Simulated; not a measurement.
Mg5Se:

```
CELL_PARAMETERS angstrom
5.42047 -1.72051 0.00000
5.42047 1.72051 0.00000
-2.39049 0.00000 7.55143
ATOMIC_POSITIONS crystal
Se 0.58323 0.58323 0.70353
Mg 0.27959 0.27959 0.67299
Mg 0.95013 0.95013 0.45440
Mg 0.65687 0.65687 0.29167
Mg 0.33964 0.33964 0.10467
Mg 0.02386 0.02386 0.93941
```

The cell comes from a database or a generator and needn't be the stable form of this composition.

| Quantity | Value |
| --- | --- |
| Program | unnamed code |
| Task | single point |
| Functional | PBE |
| Potentials or basis | built-in PAW |
| Cutoff | 420 eV (not typed: the program's choice for these potentials) |
| k mesh | 8 × 8 × 4 |
| Occupations | fermi-dirac, width 0.05 eV |
| Spin | no spin polarisation |

On this cell: pressure 0.0 GPa; largest force 0.054 eV/Å; band gap on the k mesh none (metal or under the smearing width).

The same run follows on a disturbed copy (atoms moved at random, drawn with an rms of 0.05 Å):

```
CELL_PARAMETERS angstrom
5.42047 -1.72051 0.00000
5.42047 1.72051 0.00000
-2.39049 0.00000 7.55143
ATOMIC_POSITIONS crystal
Se 0.57849 0.57759 0.70673
Mg 0.28275 0.28379 0.67318
Mg 0.95824 0.94095 0.44737
Mg 0.65552 0.66154 0.29073
Mg 0.33661 0.34038 0.10963
Mg 0.00178 0.03747 0.94163
```

Question: What changes?

Answer: The energy (extrapolated to zero smearing) moves by +4.8 meV/atom; pressure -0.1 GPa; largest force 0.323 eV/Å; band gap on the k mesh none (metal or under the smearing width).

Forces on the atoms (eV/Å):
```
Se   0.103  0.025 -0.114
Mg  -0.180  0.011 -0.025
Mg   0.122  0.071  0.291
Mg  -0.073  0.008  0.066
Mg  -0.005  0.003 -0.176
Mg   0.032 -0.118 -0.042
```

Stress tensor (GPa, compression positive):
```
-0.82 -0.01  0.14
-0.01  0.69 -0.12
 0.14 -0.12 -0.27
```

Cost: of two timed runs behind this (PBE single point; inputs of 6 atoms), the shorter needed 15 s of wall time and the longer 33 s, on 2 threads of AMD EPYC 7R43 (Zen 3). Launch command: `dft run input.yaml --threads 2 --pin off --max-ram 5120MiB --backend cpu --events-out ev --progress --plain --runs-dir out`. The hosts were shared with other jobs. The program was a development build.
